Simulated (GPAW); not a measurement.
Crystal: Cu.

```
Cu
1.0
     2.53076    0.00000    0.00000
    -1.26538    2.19171    0.00000
     0.00000    0.00000    8.26182
Cu
4
Direct
  0.66667 0.33333 0.75000
  0.00000 0.00000 0.50000
  0.33333 0.66667 0.25000
  0.00000 0.00000 0.00000
```

This isn't the form of Cu at room conditions, which is fcc.

| Property | Result |
| --- | --- |
| Program | GPAW 26.7.0 |
| Task | relaxation of cell and atoms |
| Functional | PBEsol |
| Dispersion | D4 |
| Potentials or basis | PAW data sets generated in the run's folder for this functional |
| Cutoff | 600 eV |
| Basis | pw |
| k mesh | 8 × 8 × 2 |
| Occupations | fermi-dirac, width 0.05 eV |
| Spin | no spin polarisation |

At the start: pressure -3.7 GPa; volume 11.46 Å³/atom.

How do energy, volume and symmetry change on relaxing?

Over 7 steps the energy falls by 4.9 meV/atom and the volume is 11.21 Å³/atom (-2.2 %); space group P6_3/mmc (No. 194, to 0.05 Å).

The path:
| step | energy change (eV) | largest force (eV/Å) | pressure (GPa) | volume (Å³) |
| --- | --- | --- | --- | --- |
| 1 | 0.0000 | 0.0000 | -3.73 | 45.83 |
| 2 | -0.0030 | 0.0000 | -3.27 | 45.70 |
| 3 | -0.0136 | 0.0000 | 0.48 | 44.68 |
| 4 | -0.0139 | 0.0000 | 0.39 | 44.71 |
| 5 | -0.0182 | 0.0000 | -0.45 | 44.92 |
| 6 | -0.0195 | 0.0000 | -0.26 | 44.88 |
| 7 | -0.0196 | 0.0000 | -0.03 | 44.82 |

Final structure:
```cif
data_structure
_symmetry_space_group_name_H-M 'P 1'
_symmetry_Int_Tables_number 1
_cell_length_a 2.5330
_cell_length_b 2.5330
_cell_length_c 8.0666
_cell_angle_alpha 90.000
_cell_angle_beta 90.000
_cell_angle_gamma 120.000
_cell_volume 44.82
loop_
_atom_site_label
_atom_site_type_symbol
_atom_site_fract_x
_atom_site_fract_y
_atom_site_fract_z
_atom_site_occupancy
Cu1 Cu 0.66667 0.33333 0.75000 1
Cu2 Cu 0.00000 0.00000 0.50000 1
Cu3 Cu 0.33333 0.66667 0.25000 1
Cu4 Cu 0.00000 0.00000 0.00000 1
```

Caveat: the k mesh is coarse (spacing up to 0.38 Å⁻¹), so the values aren't converged; with this Cu data set, volumes or pressures lay over 1.5 % or 2 GPa off other programs in two to four cells of ten; the real-space grid changes only in steps as the cell moves; pairwise dispersion overbinds metals, which lowers pressure and volume.

The PBEsol+D4 cell relaxation behind this (4 atoms in its input) needed 2.8 min of wall time on one thread of Intel Xeon Platinum 8488C (Sapphire Rapids). The host was shared with other jobs.
